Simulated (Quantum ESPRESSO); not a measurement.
A calculation with Quantum ESPRESSO 7.5 of CuCl2 (native input, structure typed inline):

The input pw.in:

```
&CONTROL
  calculation = 'scf'
  prefix = 'pwscf'
  outdir = './tmp'
  pseudo_dir = './pseudo'
  tprnfor = .true.
  tstress = .true.
  disk_io = 'low'
/
&SYSTEM
  ibrav = 0
  celldm(1) = 8
  nat = 3
  ntyp = 2
  ecutwfc = 56
  ecutrho = 448
  nbnd = 24
  occupations = 'smearing'
  smearing = 'fd'
  degauss = 0.00367493
/
&ELECTRONS
  conv_thr = 6d-10
  electron_maxstep = 120
  mixing_beta = 0.5
/
ATOMIC_SPECIES
Cu    63.5460 cu_pbesol_v1.2.uspp.F.UPF
Cl    35.4500 cl_pbesol_v1.4.uspp.F.UPF
CELL_PARAMETERS alat
  1.0678483282297   0.0000000000000   0.0000000000000
  0.0000000000000   1.0678483282297   0.0000000000000
  0.0000000000000   0.0000000000000   1.0199116456263
ATOMIC_POSITIONS crystal
Cu     0.0000000000    0.0000000000    0.0000000000
Cl     0.0000000000    0.5000000000    0.0000000000
Cl     0.5000000000    0.0000000000    0.0000000000
K_POINTS automatic
6 6 6 0 0 0
```

pp_density.in

```
&INPUTPP
  prefix = 'pwscf'
  outdir = './tmp'
  filplot = 'density.dat'
  plot_num = 0
/
&PLOT
  nfile = 1
  filepp(1) = 'density.dat'
  iflag = 3
  output_format = 6
  fileout = 'density.cube'
/
```

pp_potential.in

```
&INPUTPP
  prefix = 'pwscf'
  outdir = './tmp'
  filplot = 'potential.dat'
  plot_num = 11
/
&PLOT
  nfile = 1
  filepp(1) = 'potential.dat'
  iflag = 3
  output_format = 6
  fileout = 'potential.cube'
/
```

Potentials or basis: GBRV 1.5 PBEsol.

The run is started by

```sh
$ OMP_NUM_THREADS=1 mpirun -n 2 pw.x -nk 2 -in pw.in > pw.out
$ OMP_NUM_THREADS=1 mpirun -n 1 pp.x -in pp_density.in > pp_density.out
$ OMP_NUM_THREADS=1 mpirun -n 1 pp.x -in pp_potential.in > pp_potential.out
```

Measurements of this composition are mostly on another form, of space group No. 12.

**Question.** Write the same calculation in another form: ASE script, structure from a P1 CIF.

**Answer.** As run:

The input run.py:

```python
import numpy as np
from ase.calculators.espresso import Espresso, EspressoProfile
from ase.io import read

atoms = read('CuCl2.cif')

input_data = {
    'control': {'calculation': 'scf', 'prefix': 'pwscf', 'outdir': './tmp', 'tprnfor': True, 'tstress': True, 'disk_io': 'nowf'},
    'system': {'ecutwfc': 56.0, 'ecutrho': 448.0, 'nbnd': 24, 'occupations': 'smearing', 'smearing': 'fd', 'degauss': 0.00367493},
    'electrons': {'conv_thr': 6e-10, 'electron_maxstep': 120, 'mixing_beta': 0.5},
}
pseudopotentials = {'Cl': 'cl_pbesol_v1.4.uspp.F.UPF', 'Cu': 'cu_pbesol_v1.2.uspp.F.UPF'}
profile = EspressoProfile(command='mpirun -n 2 pw.x -nk 2', pseudo_dir='pseudo')
dft = Espresso(profile=profile, input_data=input_data, pseudopotentials=pseudopotentials, kpts=(6, 6, 6), koffset=(0, 0, 0))
atoms.calc = dft

print(f'energy {atoms.get_potential_energy():.8f} eV')
print('forces (eV/A)')
print(np.round(atoms.get_forces(), 6))
print('stress (eV/A^3, Voigt)')
print(np.round(atoms.get_stress(), 8))
print(f'Fermi level {dft.get_fermi_level():.4f} eV')
```

The input CuCl2.cif:

```cif
data_CuCl2
_cell_length_a 4.52064800
_cell_length_b 4.52064800
_cell_length_c 4.31771200
_cell_angle_alpha 90.00000000
_cell_angle_beta 90.00000000
_cell_angle_gamma 90.00000000
_space_group_name_H-M_alt 'P1'
_space_group_name_Hall 'P 1'
_space_group_IT_number 1
loop_
_space_group_symop_operation_xyz
'x,y,z'
loop_
_atom_site_label
_atom_site_type_symbol
_atom_site_symmetry_multiplicity
_atom_site_Wyckoff_symbol
_atom_site_fract_x
_atom_site_fract_y
_atom_site_fract_z
_atom_site_occupancy
Cu1 Cu 1 a 0.0000000000 0.0000000000 0.0000000000 1
Cl1 Cl 1 a 0.0000000000 0.5000000000 0.0000000000 1
Cl2 Cl 1 a 0.5000000000 0.0000000000 0.0000000000 1
```

Potentials or basis: GBRV 1.5 PBEsol.

Launch:

```bash
$ OMP_NUM_THREADS=1 python run.py
```

Both were run:

|  | native input, structure typed inline | ASE script, structure from a P1 CIF |
| --- | --- | --- |
| Pressure | -1.7 GPa | -1.7 GPa |
| Band gap on the k mesh | none (metal or under the smearing width) | none (metal or under the smearing width) |

Keys that steer only the numerical path or the files written may differ.

Caveat: this functional lacks dispersion, which binds the layers, so the pressure and a relaxed spacing across them are unreliable; an odd number of electrons without spin polarisation forces a metal; a magnetic or distorted state may lie lower; the run has no spin polarisation; semilocal functionals often make such compounds metallic where correlation or magnetic order opens a gap, which also shifts bond lengths.

Time and hardware: of two timed runs behind this (PBEsol single point; inputs of 3 atoms), the shorter took 59 s of wall time and the longer 71 s, on 2 MPI ranks of Intel Xeon Platinum 8375C (Ice Lake). The hosts were shared with other jobs.
